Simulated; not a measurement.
Li2FeS2: single point with PBEsol

Li2FeS2:

```xyz
5
Lattice="3.8056 0.0000 0.0000 -1.9028 3.2957 0.0000 0.0000 0.0000 6.0849" Properties=species:S:1:pos:R:3 pbc="T T T"
Fe    0.0000    0.0000    0.0000
S     1.9028    1.0986    1.3635
S     0.0000    2.1972    4.7215
Li    1.9028    1.0986    3.8994
Li    0.0000    2.1972    2.1855
```

The cell comes from a database or a generator and needn't be the stable form of this composition.

| Item | Value |
| --- | --- |
| Program | unnamed code |
| Task | single point |
| Functional | PBEsol |
| Potentials or basis | built-in PAW |
| Cutoff | 420 eV (not typed: the program's choice for these potentials) |
| k mesh | 8 × 8 × 5 |
| Occupations | fermi-dirac, width 0.05 eV |
| Spin | collinear spin, ferromagnetic start |
| Starting moments | [3.0, 0.0, 0.0, 0.0, 0.0] μB |

- Pressure: -2.9 GPa
- Largest force: 0.185 eV/Å
- Band gap on the k mesh: none (metal or under the smearing width)
- Net moment: 4.00 μB per cell
- Absolute moment: 4.02 μB per cell
- Site moments: Fe +3.42; S +0.15; Li +0.02 μB

Forces in eV/Å, atoms in the order of the input:
```
Fe   0.000  0.000  0.000
S    0.000  0.000 -0.185
S    0.000  0.000  0.185
Li   0.000  0.000 -0.003
Li   0.000  0.000  0.003
```

Stress tensor (GPa, compression positive):
```
-3.22  0.00  0.00
 0.00 -3.22  0.00
 0.00  0.00 -2.39
```

Levels at points of the mesh, in eV from the Fermi level:
Spin up:
| k point | band 16 | band 17 | band 18 | band 19 | band 20 | band 21 | band 22 | band 23 |
| --- | --- | --- | --- | --- | --- | --- | --- | --- |
| (0.00, 0.00, 0.00) | -1.66 | -1.30 | -0.79 | -0.79 | 2.42 | 3.55 | 5.16 | 5.16 |
| (0.00, -0.50, 0.00) | -2.98 | -2.76 | -1.20 | -0.66 | 3.32 | 3.99 | 4.34 | 5.26 |
Spin down:
| k point | band 13 | band 14 | band 15 | band 16 | band 17 | band 18 |
| --- | --- | --- | --- | --- | --- | --- |
| (0.00, 0.00, 0.00) | -1.44 | -1.09 | -0.31 | -0.31 | 0.16 | 1.32 |
| (0.00, -0.50, 0.00) | -3.10 | -2.84 | -0.38 | 0.20 | 0.38 | 1.37 |

Wall time 7.1 s on 2 threads of Arm Neoverse V2, with other jobs on the host, peak memory 0.43 GiB.

Caveat: a cell with one magnetic atom can't hold antiferromagnetic order, which such compounds often take; the PAW data sets come from PBE, with cores solved anew for the run's functional, which leaves a small shift of forces and pressure. With open d or f shells a metallic result of PBEsol can be an artefact of self-interaction; +U or a hybrid may open a gap.
